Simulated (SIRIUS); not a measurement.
The system is CSO.

```xyz
3
Lattice="3.2940 1.9018 2.0235 -3.2940 1.9018 2.0235 0.0000 -3.8036 2.0235" Properties=species:S:1:pos:R:3 pbc="T T T"
S     0.0000    0.0000    3.2842
O     0.0000    0.0000    6.0189
C     0.0000    0.0000    4.8425
```

The cell comes from a database or a generator and needn't be the stable form of this composition.

| Item | Value |
| --- | --- |
| Program | SIRIUS 7.12.0 |
| Task | single point |
| Functional | PBEsol |
| Potentials or basis | PseudoDojo 0.4.1 PBEsol standard (scalar relativistic) |
| Cutoff | 1152 eV |
| Density cutoff | 4606 eV |
| k mesh | 7 × 7 × 7 |
| Occupations | fermi-dirac, width 0.05 eV |
| Spin | no spin polarisation |

On this cell: pressure -0.7 GPa; largest force 1.052 eV/Å; band gap on the k mesh 4.90 eV.

The same run follows on a disturbed copy (atoms moved at random, drawn with an rms of 0.05 Å):

```
S O C
1.0
     3.29399    1.90179    2.02352
    -3.29399    1.90179    2.02352
     0.00000   -3.80357    2.02352
S O C
1 1 1
Direct
  0.53721 0.54183 0.53875
  0.98830 0.99803 0.99781
  0.80369 0.80745 0.79619
```

Problem. What does the disturbed cell give?

Solution. The energy moves by +10.7 meV/atom; pressure -2.2 GPa; largest force 1.518 eV/Å; band gap on the k mesh 4.66 eV.

Forces on the atoms (eV/Å):
```
S    0.043  0.184  1.506
O    0.065  0.224 -0.446
C   -0.109 -0.408 -1.060
```

Stress tensor (GPa, compression positive):
```
-0.07 -0.01  0.01
-0.01 -0.10 -0.05
 0.01 -0.05 -6.29
```

Caveats: an odd mesh through Γ misses points on the zone boundary, where band edges often lie; forces of over 1 eV/Å show positions far from the minimum, so gaps and moduli don't describe the material at rest (some runs).

Of two timed runs behind this (PBEsol single point; inputs of 3 atoms), the shorter took 3.6 min of wall time and the longer 13 min, on one thread of Intel Xeon at 2.5 GHz (Skylake/Cascade Lake). The hosts were shared, so the times are rough.
